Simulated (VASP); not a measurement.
# MgSe (F-43m) in VASP: further runs

Runs on MgSe. Level: PBE. Tasks: single point.

Everything below comes from runs of VASP 6.6.1. Logs are shortened: lines on timing, memory, paths and dates and some standing lists are left out, and cuts for length are marked.

### 1 Starting point

Symmetry: F-43m, No. 216, cubic system. Conventional cell: a = 5.938 Å, b = 5.938 Å, c = 5.938 Å, α = 90.00°, β = 90.00°, γ = 90.00°. Around Se (site symmetry -43m) lie 4 Mg at 2.57 Å. Around Mg (site symmetry -43m) lie 4 Se at 2.57 Å.

The cell comes from a database or a generator and needn't be the stable form of this composition.

### 2 Single point, PBE

File INCAR:

```
SYSTEM = MgSe
  PREC = Accurate
  ENCUT = 460
  EDIFF = 0.001
  ISMEAR = 0
  SIGMA = 0.05
  LREAL = .False.
  LASPH = .True.
  NELM = 100
  ALGO = Normal
  ISIF = 2
  LWAVE = .False.
  LCHARG = .False.
  GGA = PE
  ADDGRID = .False.
```

File KPOINTS:

```
Automatic mesh
0
Gamma
  5 5 5
  0 0 0
```

File POSCAR:

```
MgSe
1.0
    0.0000000000      2.9689276942      2.9689276942
    2.9689276942      0.0000000000      2.9689276942
    2.9689276942      2.9689276942      0.0000000000
Se Mg
1 1
Direct
    0.7500000000      0.7500000000      0.7500000000
    0.0000000000      0.0000000000      0.0000000000
```

Potentials or basis: VASP PAW PBE potentials, release 64 (Se, Mg).

Run with:

```bash
$ cat potpaw_PBE.64/Se/POTCAR potpaw_PBE.64/Mg/POTCAR > POTCAR
$ mpirun -np 1 vasp_std > vasp.out
```

OUTCAR:

```text
SYSTEM = MgSe
   PREC = Accurate
   ENCUT = 460
   EDIFF = 0.001
   ISMEAR = 0
   LREAL = .False.
   LASPH = .True.
   NELM = 100
   ISIF = 2
   GGA = PE

 Found     10 irreducible k-points:

 Following reciprocal coordinates:
            Coordinates               Weight
  0.000000  0.000000  0.000000      1.000000
  0.200000  0.000000  0.000000      8.000000
  0.400000  0.000000  0.000000      8.000000
  0.200000  0.200000  0.000000      6.000000
  0.400000  0.200000  0.000000     24.000000
 -0.400000  0.200000  0.000000     24.000000
   k-points           NKPTS =     10   k-points in BZ     NKDIM =     10   number of bands    NBANDS=      8
   number of dos      NEDOS =    301   number of ions     NIONS =      2
   total plane-waves  NPLWV =  27000
   dimension x,y,z NGX =    30 NGY =   30 NGZ =   30
   dimension x,y,z NGXF=    60 NGYF=   60 NGZF=   60
   ions per type =               1   1
   NGX,Y,Z   is equivalent  to a cutoff of  11.88, 11.88, 11.88 a.u.
   NGXF,Y,Z  is equivalent  to a cutoff of  23.76, 23.76, 23.76 a.u.
 SYSTEM =  MgSe
   PREC   = accura    normal or accurate (medium, high low for compatibility)
   ISTART =      0    job   : 0-new  1-cont  2-samecut
   ICHARG =      2    charge: 1-file 2-atom 10-const
   ISPIN  =      1    spin polarized calculation?
   LNONCOLLINEAR =      F non collinear calculations
   LSORBIT =      F    spin-orbit coupling
   LASPH  =      T    aspherical Exc in radial PAW
   ENCUT  =  460.0 eV  33.81 Ry    5.81 a.u.   7.34  7.34  7.34*2*pi/ulx,y,z
   NELM   =    100;   NELMIN=  2; NELMDL= -5     # of ELM steps
   EDIFF  = 0.1E-02   stopping-criterion for ELM
   LREAL  =      F    real-space projection
   EDIFFG = 0.1E-01   stopping-criterion for IOM
   NSW    =      0    number of steps for IOM
   IBRION =     -1    ionic relax: 0-MD 1-quasi-New 2-CG
   NFREE  =      0    steps in history (QN), initial steepest desc. (CG)
   ISIF   =      2    stress and relaxation
   ISYM   =      2    0-nonsym 1-usesym 2-fastsym
   POTIM  = 0.5000    time-step for ionic-motion
   TEBEG  =    0.0;   TEEND  =   0.0 temperature during run
   PSTRESS=    0.0 pullay stress
   NELECT =       8.0000    total number of electrons
   NUPDOWN=      -1.0000    fix difference up-down
   EMIN   =  10.00;   EMAX   =-10.00  energy-range for DOS
   EFERMI =   0.00;   METHOD = LEGACY
   ISMEAR =     0;   SIGMA  =   0.05  broadening in eV -4-tet -1-fermi 0-gaus
   EFERMI_NEDOS =   21; number of points for ismear=-14 and -15
   IALGO  =     38    algorithm
   IMIX   =      4    mixing-type and parameters
     AMIX     =   0.40;   BMIX     =  1.00
     AMIX_MAG =   1.60;   BMIX_MAG =  1.00
  volume/ion in A,a.u.               =      26.17       176.60
  Fermi-wavevector in a.u.,A,eV,Ry     =   0.875310  1.654096 10.424342  0.766168
  Thomas-Fermi vector in A             =   1.994963
   LORBIT       =      0    0 simple, 1 ext, 2 COOP (PROOUT), +10 PAW based schemes
   GGA     = PE    functional components
   LHFCALC =     F    Hartree Fock is set to
   AEXX    =    0.0000 exact exchange contribution
   IVDW    =     0    specifies the selected vdW correction
   LEPSILON=     F    determine dielectric tensor
   LRPA    =     F    only Hartree local field effects (RPA)
 non-spin polarized calculation
 Gauss-broadening in eV      SIGMA  =   0.05
  energy-cutoff  :      460.00
  volume of cell :       52.34
 maximum number of plane-waves:      1211
 NGX is ok and might be reduce to    30
   NGX = 15   NGY = 15   NGZ = 15

 number of electron       8.0000001 magnetization

 Free energy of the ion-electron system (eV)
  ---------------------------------------------------
  ext. energy  EPLUGINS =         0.00000000
  ---------------------------------------------------
  free energy    TOTEN  =        -7.50914572 eV

  energy without entropy =       -7.50914572  energy(sigma->0) =       -7.50914572

 E-fermi :   0.9526     XC(G=0):  -8.2103

 val. band max:        0.6890122658   @ k =   0.0000   0.0000   0.0000
 cond. band min:       3.3395612042   @ k =   0.0000   0.0000   0.0000
 fundamental gap:      2.6505489384
 Fermi energy:         0.9525622634

 k-point     1 :       0.0000    0.0000    0.0000
  band No.  band energies     occupation
      1     -10.9277      2.00000
      2       0.6890      2.00000
      3       0.6890      2.00000
      4       0.6890      2.00000
      5       3.3396      0.00000
      6       7.8182      0.00000
      7       7.8182      0.00000
      8       7.8182      0.00000

 k-point     2 :       0.2000    0.0000    0.0000
  band No.  band energies     occupation
      1     -10.7503      2.00000
      2      -0.8221      2.00000
      3       0.5506      2.00000
      4       0.5506      2.00000
      5       4.6518      0.00000
      6       7.6718      0.00000
      7       8.1066      0.00000
      8       8.1066      0.00000

 k-point     3 :       0.4000    0.0000    0.0000
  band No.  band energies     occupation
      1     -10.4263      2.00000
      2      -2.3129      2.00000
      3       0.3531      2.00000
      4       0.3531      2.00000
      5       4.9617      0.00000
      6       7.7298      0.00000
      7       7.7298      0.00000
      8       8.7121      0.00000

 k-point     4 :       0.2000    0.2000    0.0000
  band No.  band energies     occupation
      1     -10.6915      2.00000
      2      -0.7854      2.00000
      3       0.2433      2.00000
      4       0.2433      2.00000
      5       5.1483      0.00000
      6       6.6534      0.00000
      7       8.5474      0.00000
      8       8.8886      0.00000

 k-point     5 :       0.4000    0.2000    0.0000
  band No.  band energies     occupation
      1     -10.4116      2.00000
      2      -1.8708      2.00000
      3      -0.2282      2.00000
      4       0.0137      2.00000
      5       5.5004      0.00000
      6       6.9073      0.00000
      7       7.9152      0.00000
      8       9.0309      0.00000

 k-point     6 :      -0.4000    0.2000    0.0000
  band No.  band energies     occupation
      1     -10.2918      2.00000
      2      -2.2203      2.00000
      3      -0.6824      2.00000
      4       0.1370      2.00000
      5       5.7962      0.00000
      6       6.9417      0.00000
      7       8.5303      0.00000
      8       9.0949      0.00000

 [... further k-points ...]

------------------------ aborting loop because EDIFF is reached ----------------------------------------

  FORCE on cell =-STRESS in cart. coord.  units (eV):
  Direction    XX          YY          ZZ          XY          YZ          ZX
  --------------------------------------------------------------------------------------
  -------------------------------------------------------------------------------------
  Total        0.5100983      0.5100983      0.5100983      0.0000000      0.0000000      0.0000000
  in kB       15.6147709     15.6147709     15.6147709      0.0000000      0.0000000      0.0000000
  external PRESSURE =      15.6147709 kB  Pullay stress =       0.0000000 kB

 VOLUME and BASIS-vectors are now :
 -----------------------------------------------------------------------------
  energy-cutoff  :      460.00
  volume of cell :       52.34
      direct lattice vectors                 reciprocal lattice vectors
     0.000000000  2.968927694  2.968927694    -0.168410972  0.168410972  0.168410972
     2.968927694  0.000000000  2.968927694     0.168410972 -0.168410972  0.168410972
     2.968927694  2.968927694  0.000000000     0.168410972  0.168410972 -0.168410972

 POSITION                                       TOTAL-FORCE (eV/Angst)
 -----------------------------------------------------------------------------------
      4.45339      4.45339      4.45339         0.000000      0.000000      0.000000
      0.00000      0.00000      0.00000        -0.000000     -0.000000     -0.000000
 -----------------------------------------------------------------------------------
    total drift:                                0.000001      0.000001      0.000001

  FREE ENERGIE OF THE ION-ELECTRON SYSTEM (eV)
  ---------------------------------------------------
  free  energy   TOTEN  =        -7.5091457169 eV

  energy  without entropy=       -7.5091457169  energy(sigma->0) =       -7.50914572
```

It took 2.6 s on 1 thread of Intel Xeon 6975P-C (Granite Rapids), shared host; peak memory 0.16 GiB.

The run converged, but some of its settings lie outside the range that counts as converged, so its numbers aren't taken as properties of the crystal.

What came out:

- Free energy: -7.5091 eV
- Pressure: 1.6 GPa
- Band gap on the k mesh: 2.65 eV, direct

### 3 Single point, PBE

INCAR is that of step 2.

KPOINTS is that of step 2.

File POSCAR:

```
MgSe
1.0
    0.0000000000      2.9689276942      2.9689276942
    2.9689276942      0.0000000000      2.9689276942
    2.9689276942      2.9689276942      0.0000000000
Se Mg
1 1
Direct
    0.7640400000      0.7256430000      0.7581020000
    0.0099630000     -0.0140250000     -0.0074410000
```

Potentials or basis: VASP PAW PBE potentials, release 64 (Se, Mg).

Run with:

```bash
$ cat potpaw_PBE.64/Se/POTCAR potpaw_PBE.64/Mg/POTCAR > POTCAR
$ mpirun -np 1 vasp_std > vasp.out
```

Wall time 7.2 s (1 thread of Intel Xeon 6975P-C (Granite Rapids), shared host); peak memory 0.18 GiB.

The run converged, but some of its settings lie outside the range that counts as converged, so its numbers aren't taken as properties of the crystal.

What came out:

```yaml
Free_energy: -7.4993 eV
Pressure: 1.6 GPa
Largest_force: 0.310 eV/Å
Band_gap_on_the_k_mesh: 2.57 eV, direct
```

### 4 Single point, PBE

Edit INCAR of step 3 so:

```diff
@@ -3,3 +3,3 @@
   ENCUT = 460
-  EDIFF = 0.001
+  EDIFF = 1E-4
   ISMEAR = 0
```

KPOINTS is that of step 3.

File POSCAR:

```
MgSe
1.0
    0.0000000000      2.9689276942      2.9689276942
    2.9689276942      0.0000000000      2.9689276942
    2.9689276942      2.9689276942      0.0000000000
Se Mg
1 1
Direct
    0.7500000000      0.7500000000      0.7500000000
    0.0000000000      0.0000000000      0.0000000000
```

Run with:

```bash
$ cat potpaw_PBE.64/Se/POTCAR potpaw_PBE.64/Mg/POTCAR > POTCAR
$ mpirun -np 1 vasp_std > vasp.out
```

Run time: 2.6 s. Hardware: 1 thread of Intel Xeon 6975P-C (Granite Rapids), shared host; peak memory 0.16 GiB.

These settings aren't checked as converged: the numbers below hold their error.

What came out:

```
Free energy            : -7.5091 eV
Pressure               : 1.6 GPa
Band gap on the k mesh : 2.65 eV, direct
```

### 5 Single point, PBE

INCAR is that of step 4.

KPOINTS is that of step 4.

File POSCAR:

```
MgSe
1.0
    0.0000000000      2.9689276942      2.9689276942
    2.9689276942      0.0000000000      2.9689276942
    2.9689276942      2.9689276942      0.0000000000
Se Mg
1 1
Direct
    0.7640400000      0.7256430000      0.7581020000
    0.0099630000     -0.0140250000     -0.0074410000
```

Run with:

```bash
$ cat potpaw_PBE.64/Se/POTCAR potpaw_PBE.64/Mg/POTCAR > POTCAR
$ mpirun -np 1 vasp_std > vasp.out
```

Wall time 7.3 s (1 thread of Intel Xeon 6975P-C (Granite Rapids), shared host); peak memory 0.18 GiB.

These settings aren't checked as converged: the numbers below hold their error.

What came out:

```yaml
Free_energy: -7.4993 eV
Pressure: 1.6 GPa
Largest_force: 0.310 eV/Å
Band_gap_on_the_k_mesh: 2.57 eV, direct
```

### 6 Single point, PBE

Edit INCAR of step 5 so:

```diff
@@ -3,3 +3,3 @@
   ENCUT = 460
-  EDIFF = 1E-4
+  EDIFF = 1E-5
   ISMEAR = 0
```

KPOINTS is that of step 5.

File POSCAR:

```
MgSe
1.0
    0.0000000000      2.9689276942      2.9689276942
    2.9689276942      0.0000000000      2.9689276942
    2.9689276942      2.9689276942      0.0000000000
Se Mg
1 1
Direct
    0.7500000000      0.7500000000      0.7500000000
    0.0000000000      0.0000000000      0.0000000000
```

Potentials or basis: VASP PAW PBE potentials, release 64 (Se, Mg).

Run with:

```bash
$ cat potpaw_PBE.64/Se/POTCAR potpaw_PBE.64/Mg/POTCAR > POTCAR
$ mpirun -np 1 vasp_std > vasp.out
```

OUTCAR:

```text
SYSTEM = MgSe
   PREC = Accurate
   ENCUT = 460
   EDIFF = 1E-5
   ISMEAR = 0
   LREAL = .False.
   LASPH = .True.
   NELM = 100
   ISIF = 2
   GGA = PE

 Found     10 irreducible k-points:

 Following reciprocal coordinates:
            Coordinates               Weight
  0.000000  0.000000  0.000000      1.000000
  0.200000  0.000000  0.000000      8.000000
  0.400000  0.000000  0.000000      8.000000
  0.200000  0.200000  0.000000      6.000000
  0.400000  0.200000  0.000000     24.000000
 -0.400000  0.200000  0.000000     24.000000
   k-points           NKPTS =     10   k-points in BZ     NKDIM =     10   number of bands    NBANDS=      8
   number of dos      NEDOS =    301   number of ions     NIONS =      2
   total plane-waves  NPLWV =  27000
   dimension x,y,z NGX =    30 NGY =   30 NGZ =   30
   dimension x,y,z NGXF=    60 NGYF=   60 NGZF=   60
   ions per type =               1   1
   NGX,Y,Z   is equivalent  to a cutoff of  11.88, 11.88, 11.88 a.u.
   NGXF,Y,Z  is equivalent  to a cutoff of  23.76, 23.76, 23.76 a.u.
 SYSTEM =  MgSe
   PREC   = accura    normal or accurate (medium, high low for compatibility)
   ISTART =      0    job   : 0-new  1-cont  2-samecut
   ICHARG =      2    charge: 1-file 2-atom 10-const
   ISPIN  =      1    spin polarized calculation?
   LNONCOLLINEAR =      F non collinear calculations
   LSORBIT =      F    spin-orbit coupling
   LASPH  =      T    aspherical Exc in radial PAW
[... 63 lines left out ...]
      3       0.6995      2.00000
      4       0.6995      2.00000
      5       3.3580      0.00000
      6       7.8230      0.00000
      7       7.8230      0.00000
      8       7.8230      0.00000
[... 45 lines left out ...]
 k-point     6 :      -0.4000    0.2000    0.0000
  band No.  band energies     occupation
      1     -10.2789      2.00000
      2      -2.2109      2.00000
      3      -0.6732      2.00000
      4       0.1467      2.00000
      5       5.8074      0.00000
      6       6.9593      0.00000
      7       8.5372      0.00000
      8       9.1114      0.00000

 [... further k-points ...]

------------------------ aborting loop because EDIFF is reached ----------------------------------------

  FORCE on cell =-STRESS in cart. coord.  units (eV):
  Direction    XX          YY          ZZ          XY          YZ          ZX
  --------------------------------------------------------------------------------------
  -------------------------------------------------------------------------------------
  Total        0.4431446      0.4431446      0.4431446      0.0000000      0.0000000      0.0000000
  in kB       13.5652321     13.5652321     13.5652321      0.0000000      0.0000000      0.0000000
  external PRESSURE =      13.5652321 kB  Pullay stress =       0.0000000 kB

 VOLUME and BASIS-vectors are now :
 -----------------------------------------------------------------------------
  energy-cutoff  :      460.00
  volume of cell :       52.34
      direct lattice vectors                 reciprocal lattice vectors
     0.000000000  2.968927694  2.968927694    -0.168410972  0.168410972  0.168410972
     2.968927694  0.000000000  2.968927694     0.168410972 -0.168410972  0.168410972
     2.968927694  2.968927694  0.000000000     0.168410972  0.168410972 -0.168410972

 POSITION                                       TOTAL-FORCE (eV/Angst)
 -----------------------------------------------------------------------------------
      4.45339      4.45339      4.45339        -0.000000     -0.000000     -0.000000
      0.00000      0.00000      0.00000         0.000000      0.000000      0.000000
 -----------------------------------------------------------------------------------
    total drift:                                0.000001      0.000001      0.000001

  FREE ENERGIE OF THE ION-ELECTRON SYSTEM (eV)
  ---------------------------------------------------
  free  energy   TOTEN  =        -7.5093346552 eV

  energy  without entropy=       -7.5093346552  energy(sigma->0) =       -7.50933466
```

OSZICAR:

```text
N       E                     dE             d eps       ncg     rms          rms(c)
DAV:   1     0.259579056633E+02    0.25958E+02   -0.31520E+03   160   0.696E+02
DAV:   2    -0.627555390189E+01   -0.32233E+02   -0.30901E+02   200   0.998E+01
DAV:   3    -0.785809732813E+01   -0.15825E+01   -0.15825E+01   208   0.300E+01
DAV:   4    -0.786255894416E+01   -0.44616E-02   -0.44616E-02   200   0.187E+00
DAV:   5    -0.786257291375E+01   -0.13970E-04   -0.13970E-04   232   0.103E-01    0.300E+00
DAV:   6    -0.753944388547E+01    0.32313E+00   -0.78184E-01   168   0.400E+00    0.186E+00
DAV:   7    -0.750381182336E+01    0.35632E-01   -0.27430E-01   168   0.255E+00    0.998E-01
DAV:   8    -0.750920604540E+01   -0.53942E-02   -0.12292E-02   160   0.798E-01    0.265E-01
DAV:   9    -0.750914612367E+01    0.59922E-04   -0.21054E-04   240   0.101E-01    0.173E-01
DAV:  10    -0.750934450365E+01   -0.19838E-03   -0.71905E-04   160   0.151E-01    0.470E-02
DAV:  11    -0.750933326788E+01    0.11236E-04   -0.99492E-05   192   0.463E-02    0.274E-02
DAV:  12    -0.750933465517E+01   -0.13873E-05   -0.17648E-05   168   0.222E-02
   1 F= -.75093347E+01 E0= -.75093347E+01  d E =-.515539E-15
```

Run time: 3.3 s. Hardware: 1 thread of Intel Xeon 6975P-C (Granite Rapids), shared host; peak memory 0.15 GiB.

The run converged, but some of its settings lie outside the range that counts as converged, so its numbers aren't taken as properties of the crystal.

Results:

```
Free energy            : -7.5093 eV
Pressure               : 1.4 GPa
Band gap on the k mesh : 2.66 eV, direct
```
